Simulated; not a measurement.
CO on a (100) slab of InP (Fm-3m (No. 225)), 3 planes, outer planes InP (top) and InP (bottom), 1 a cell of 59.8 Å², relaxed and still whole (its atoms last):

```
CELL_PARAMETERS angstrom
7.73375 0.00000 0.00000
0.00000 7.73375 0.00000
0.00000 0.00000 24.02378
ATOMIC_POSITIONS crystal
In 0.25000 0.25000 0.33300
In 0.25000 0.75000 0.33300
In 0.75000 0.25000 0.33300
In 0.75000 0.75000 0.33300
P 0.50000 0.50000 0.33300
P 0.50000 0.00000 0.33300
P 0.00000 0.50000 0.33300
P 0.00000 0.00000 0.33300
In 0.49984 0.49997 0.44797
In 0.49983 0.99988 0.44795
In 0.00004 0.50013 0.44788
In 0.00006 0.99987 0.44788
P 0.75003 0.74995 0.44678
P 0.74987 0.24998 0.44606
P 0.24993 0.74993 0.44539
P 0.24984 0.24999 0.44677
In 0.75001 0.74995 0.55890
In 0.75025 0.24994 0.55818
In 0.25119 0.74989 0.55861
In 0.25009 0.24997 0.55895
P 0.00027 0.00038 0.56309
P 0.00045 0.50079 0.56309
P 0.49965 0.99908 0.56310
P 0.49991 0.49955 0.56313
C 0.16444 0.74993 0.67851
O 0.06012 0.75039 0.71185
```

Level of theory: DFT PBE+D3(BJ), scalar-relativistic, plane waves, PAW. Plane waves to 420 eV, a k mesh through Γ of 3×3×1 on the computed 26-atom cell and Gaussian smearing (0.10 eV); no spin polarisation. A dipole correction removes the field between periodic images along c.

It binds with 0.21 eV a molecule against the clean slab and the free molecule (no zero-point or thermal terms); its shortest contact is C–In 2.96 Å. Take first-order desorption with no barrier to adsorption, no reaction on the face and an assumed prefactor of 10^13 s⁻¹.

Task: How long does a molecule stay at 400 K?

Result: τ = ν⁻¹·exp(E/k_BT) with k_BT = 0.0345 eV: E/k_BT = 6.1, so τ ≈ 4×10^-11 s. At about one hit a site a second (10⁻⁶ mbar) the coverage is near τ × 1 s⁻¹, so a layer needs more than atmospheric pressure.

Task: Where does its peak lie in a desorption experiment heated at 5 K/s?

Result: The peak obeys E/(k_B·T_p²) = (ν/β)·exp(−E/k_BT_p). Solving gives T_p ≈ 83 K (E/k_BT_p = 29.4). An error of 0.1 eV in E moves it by about 40 K, and larger molecules have larger prefactors, which lowers it.

Task: Is this physisorption or chemisorption?

Result: The tightest contact, C–In 2.96 Å, is 1.36 times the sum of covalent radii, and deformation and lateral interaction add up to +0.01 eV; under 0.01 e cross the plane between them. This is physisorption.

The clean reference is an ideal cut relaxed in this small cell. Real faces with dangling bonds reconstruct or are passivated, and a lower clean face would weaken the binding, shorten τ and lower T_p.

The reference crystal is the rock-salt form of InP, which isn't its usual structure.

Wall time of the runs, where recorded: PBE+D3(BJ) cell relaxation (2 atoms), 4.3 s on 4 threads; PBE+D3(BJ) single point (3 runs, 2 to 26 atoms), 1.8 to 17 s each on 4 threads; PBE+D3(BJ) relaxation (5 runs, 2 to 26 atoms), 44 s to 11 min each on 1 to 4 threads. They ran on Arm Neoverse V1 or Intel Xeon 6975P-C (Granite Rapids), where recorded. Launch command of the longest: `dft run input.yaml --threads 4 --pin off --max-ram 12288MiB --backend cpu --events-out ev --progress --plain --runs-dir out`. This isn't a like-for-like benchmark. Some hosts were shared, and the program was a development build.
